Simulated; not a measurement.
## AgAu under changes of volume

One of the cells (17.522 Å³/atom); the others are scaled copies at fixed shape and fractional positions:

```xyz
2
Lattice="2.9352 0.0000 0.0000 -1.4676 2.5419 0.0000 0.0000 0.0000 4.6969" Properties=species:S:1:pos:R:3 pbc="T T T"
Au    1.4676    0.8473    0.0000
Ag    0.0000    0.0000    2.3485
```

The cell comes from a database or a generator and needn't be the stable form of this composition.

- Program: an electronic-structure code
- Functional: PBE
- Potentials or basis: all-electron LAPW, scalar-relativistic
- Cutoff: 260 eV (chosen from the basis error)
- Basis error allowed: 0.0005 eV/atom
- k mesh: 10 × 10 × 6
- Occupations: fermi-dirac, width 0.05 eV
- Spin: no spin polarisation

| volume (Å³/atom) | energy over the lowest point (meV/atom) | pressure (GPa) |
| --- | --- | --- |
| 16.470 | ? | ? |
| 16.821 | 28.39 | 8.7 |
| 17.171 | 12.86 | 5.6 |
| 17.522 | 3.63 | 2.9 |
| 17.872 | 0.00 | 0.5 |
| 18.223 | 1.29 | -1.6 |
| 18.573 | 6.90 | -3.5 |

**Question.** What does the run at 16.470 Å³/atom give?

**Answer.** Energy over the lowest point 51.09 meV/atom; pressure 12.2 GPa.

Worked out: A Birch-Murnaghan fit of order 3 (a polynomial in V^(-2/3)) to the other rows has its minimum at 17.95 Å³/atom with B0 = V·E''(V) = 112 GPa and B' = 5.5 at fixed shape and positions, which overstates the stiffness. It gives 51.16 meV/atom at 16.470 Å³/atom, against the run's 51.09, and -dE/dV = 12.2 GPa, against 12.2.

Energies are extrapolated to zero smearing.

The runs don't all hold the same shells in valence.

Run times: 7 timed runs behind this (PBE single point; inputs of 2 atoms) took 15 to 20 s of wall time each (median 18 s), on one thread of AMD EPYC 9R45 (Zen 5). Launch command: `dft run input.yaml --threads 1 --pin off --max-ram 3072MiB --backend cpu --events-out ev --progress --plain --runs-dir out`. The hosts were shared, and the program was a development build.
